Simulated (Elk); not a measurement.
## A series in volume per atom on AgCl

Results calculated with Elk 11.2.3 patched, not measured. All-electron APW+lo DFT of a crystal at fixed atoms; Kohn-Sham levels at symmetry points; band -1 is the highest filled and +1 the lowest empty one at that point, spin up along a +z start moment, with the sphere and l that carry most of the state.

Cell of the first row (space group Pm-3m, No. 221):
```
AgCl
1.0
      3.3639     0.0000     0.0000
      0.0000     3.3639     0.0000
      0.0000     0.0000     3.3639
Ag Cl
1 1
Direct
  0.00000 0.00000 0.00000
  0.50000 0.50000 0.50000
```

Settings of every row: method all-electron APW+lo; functional PBE; relativity scalar; k mesh 7x7x7; filling fermi-dirac; smearing width 0.0272 eV; radius times cutoff 8; density cutoff 16 1/bohr; wave l max 10; potential l max 7; inner l max 3; radial mesh scale 2; empty states per atom 8; radial step 4; loop limit 120; point nuclei yes; added local orbitals Cl d.

Atom:
```csv
element,start moment (sign of the seed field),sphere radius (Å)
Ag,0,1.3759
Cl,0,1.1642
```

Limits: semilocal functionals tend to give too small a gap; the cell comes from a prototype or a list of computed structures and needn't be the stable phase.

```csv
row,volume per atom (Å³),smallest direct gap on path (eV),band gap (eV)
1,19.032,2.296,0.589
2,19.437,2.214,0.578
3,19.842,?,?
4,20.045,2.102,0.567
5,20.247,2.067,0.564
6,20.449,2.033,0.562
7,20.652,2.001,0.561
8,21.057,1.939,0.559
9,21.462,1.881,0.558
```

Question: what smallest direct gap on path and band gap should row 3 give?

Worked fit of smallest direct gap on path. Take t = volume per atom − 20, in Å³. The shown rows have t = -0.968, -0.563, 0.045, 0.247, 0.449, 0.652, 1.057, 1.462. Least squares give smallest direct gap on path = 2.1101 − 0.17758 × t + 0.0145 × t² eV; a straight line predicts inner rows, each left out in turn, worse (root mean square 0.007 against 0.00055 eV). The rows lie off it by 0.000, -0.001, 0.000, 0.000, 0.000, 0.001, 0.000, 0.000. The withheld row has t = -0.158, so the fit gives 2.1101 − 0.17758 × (-0.158) + 0.0145 × (-0.158)² = 2.139 eV.

The calculation gave 2.138 eV. The fit lies 0.001 eV (0.24 % of the column's range) above it, one unit of the last digit.

Worked fit of band gap. Take t = volume per atom − 20, in Å³. The shown rows have t = -0.968, -0.563, 0.045, 0.247, 0.449, 0.652, 1.057, 1.462. Least squares give band gap = 0.5678 − 0.01545 × t + 0.00622 × t² eV; a straight line predicts inner rows, each left out in turn, worse (root mean square 0.0031 against 0.00057 eV). The rows lie off it by 0.000, 0.000, 0.000, 0.000, 0.000, 0.001, 0.001, -0.001. The withheld row has t = -0.158, so the fit gives 0.5678 − 0.01545 × (-0.158) + 0.00622 × (-0.158)² = 0.570 eV.

The calculation gave 0.57 eV. The fit meets it to the printed digit.

Run times: 8 timed runs behind this (inputs of 2 atoms) took 17 to 38 s of wall time each (median 17 s), on one thread of Arm Neoverse V1. Launch command: `OMP_NUM_THREADS=1 elk`. The hosts were shared, so the times are rough.
